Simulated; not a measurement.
Free-standing chains of the atoms of YS, named by their start (strip: triangular double chain, ladder: square double chain); atoms and period are relaxed, and energies count from relaxed bulk YS (Fm-3m, 20.35 Å³/atom, gap on the mesh 0.00 eV).

These are results of DFT PBEsol, scalar-relativistic, plane waves, PAW, not measurements.

Cutoff 420 eV, Gaussian smearing of 0.05 eV, energies at zero smearing, symmetry of each start kept, collinear spin where a moment is listed.

| start | atoms | k mesh | excess energy (eV per host atom) | period (Å) | gap on the mesh (eV) | highest filled level or Fermi level under vacuum (eV) | size of the moment (μB per cell) |
| --- | --- | --- | --- | --- | --- | --- | --- |
| linear chain | 2 | 1×1×13 | 2.087 | 5.004 | 0.62 | 3.74 | 1.00 |
| dimerised chain | 2 | 1×1×13 | 2.087 | 5.003 | 0.62 | 3.74 | 1.00 |
| zigzag chain | 2 | 1×1×15 | 2.004 | 4.408 | 0.25 | - | 1.00 |
| ladder chain | 4 | 1×1×13 | 1.335 | 5.113 | 0 | - | 0.09 |
| strip chain* | 2 | 1×1×25 | 1.980 | 3.882 | 0.15 | - | 1.00 |

* ends far from its start.

An odd mesh misses points on the zone edge, so a gap read on it can be too wide.

Gaps under about 0.2 eV rest on few k points and may close between them. Each run keeps its start's symmetry and one magnetic start, so lower states can exist. Rows stand on unlike meshes and boxes, so starts that end alike can differ by a few hundredths of an eV per atom.

Cost: 5 runs of about 11 core-minutes in all, on Arm Neoverse V2 (shared hosts).